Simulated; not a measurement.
**Ca: the effect of target pressure**

Crystal: Ca.

```
Ca
1.0
     0.00000    2.79420    2.79420
     2.79420    0.00000    2.79420
     2.79420    2.79420    0.00000
Ca
1
Cartesian
  0.0000 0.0000 0.0000
```

Alike in all runs:

* Program: an electronic-structure code
* Task: relaxation of cell and atoms
* Functional: PBEsol
* Potentials or basis: all-electron LAPW, scalar-relativistic
* Basis error allowed: 0.001 eV/atom
* k mesh: 8 × 8 × 8
* Occupations: fermi-dirac, width 0.05 eV
* Spin: no spin polarisation

Each run relaxes the cell or the atoms first.

```tsv
target pressure	relaxed volume (Å³/atom)
0 GPa	40.54
5 GPa	33.03
10 GPa	29.05
20 GPa	24.40
30 GPa	?
```

**Question.** What does the run with target pressure 30 GPa give?

**Answer.** Relaxed volume 21.23 Å³/atom.

Worked out: In Murnaghan's law V^(-B') rises as a straight line in P. The other rows fit best with B' = 2.7, V0 = 40.55 Å³/atom and B0 = 18 GPa, which gives 21.70 Å³/atom at 30 GPa, against the run's 21.23.

Caveats: the volume moved by over 15 % (some runs).

Runs at the PBE level aren't shown here.

Time and hardware: 5 timed runs behind this (PBEsol cell relaxation) took 2.8 to 4.5 s of wall time each (median 3.9 s), on one thread of Arm Neoverse V2. Launch command: `dft run input.yaml --threads 1 --pin off --max-ram 3072MiB --backend cpu --events-out ev --progress --plain --runs-dir out`. The hosts were shared, and the program was a development build.
